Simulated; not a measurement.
HfPd:

```
CELL_PARAMETERS angstrom
3.30558 0.00000 0.00000
0.00000 3.30558 0.00000
0.00000 0.00000 3.30558
ATOMIC_POSITIONS crystal
Hf 0.00000 0.00000 0.00000
Pd 0.50000 0.50000 0.50000
```

The cell comes from a database or a generator and needn't be the stable form of this composition.

Base run:

```yaml
Program: an electronic-structure code
Functional: BLYP
Potentials_or_basis: built-in PAW
Cutoff: "420 eV (not typed: the program's choice for these potentials)"
k_mesh: 8 × 8 × 8
Occupations: fermi-dirac, width 0.05 eV
Spin: no spin polarisation
```

Its results: band gap on the k mesh none (metal or under the smearing width); pressure 9.9 GPa.

Problem. The run is repeated on the same cell with these changes: functional from BLYP to RPBE. What comes out?

Solution. Band gap on the k mesh none (metal or under the smearing width); pressure 7.4 GPa.

Caveats: spin-orbit coupling is left out, which moves the levels of the heavy elements; the PAW data sets come from PBE, with cores solved anew for the run's functional, which leaves a small shift of forces and pressure.

Wall time of the runs with 2 atoms in the input: RPBE band structure, 0.96 s; BLYP band structure, 0.98 s. They ran on 2 threads of AMD EPYC 9R45 (Zen 5). Each time covers all that its run computed. The hosts were shared with other jobs. The program was a development build.
